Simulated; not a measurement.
## One structure, 3 elements: AlCo, AlRh, AlIr

Plane-wave DFT with scalar-relativistic PAW potentials, cutoff 420 eV, Γ-centred meshes chosen by cell and gap, Gaussian smearing with energies taken to zero width. Every cell was relaxed (cell and atoms) in a run of its own, within the symmetry of its start. Functional: PBEsol.

All members share space group Pm-3m and the same sites; only the element on one set of sites changes (Co, Rh, Ir). Members needn't be the stable form of their composition. Energies over the elements, where given, are against the elements' standard states in the same functional (H₂, N₂, O₂ and halogens uncorrected, Hg as a solid). The first member:

Space group Pm-3m (No. 221). a = 2.823 Å, b = 2.823 Å, c = 2.823 Å, α = 90.00°, β = 90.00°, γ = 90.00°
```json
{"atom": "Al", "site": "1a", "symmetry": "m-3m", "x": "0.0000", "y": "0.0000", "z": "0.0000"}
{"atom": "Co", "site": "1b", "symmetry": "m-3m", "x": "0.5000", "y": "0.5000", "z": "0.5000"}
```

Q: How do size, gap and binding change down the group?

A:
| compound | V (Å³/atom) | a (Å) | energy over elements (eV/atom) |
| --- | --- | --- | --- |
| AlCo | 11.24 | 2.823 | -0.616 |
| AlRh | 13.12 | 2.972 | -1.088 |
| AlIr | 13.36 | 2.989 | -0.924 |

Over the series the volume grows at each step down the group; all are metallic on the mesh; binding against the elements is strongest for Rh. Ir is hardly larger than Rh here (13.36 against 13.12 Å³/atom), as one expects from the lanthanide contraction and relativistic shrinking of 6s.

Spin-orbit coupling is left out, which matters for the bands of heavy elements. Spin polarisation was left out, and a magnetic state may lie lower.

Time and hardware: 7 timed runs behind this took 0.42 to 40 s of wall time each (median 8.3 s), on 1 to 4 threads of AMD EPYC (Zen 3) or Intel Xeon Platinum 8488C (Sapphire Rapids), where recorded. Some hosts were shared with other jobs. The program was a development build.
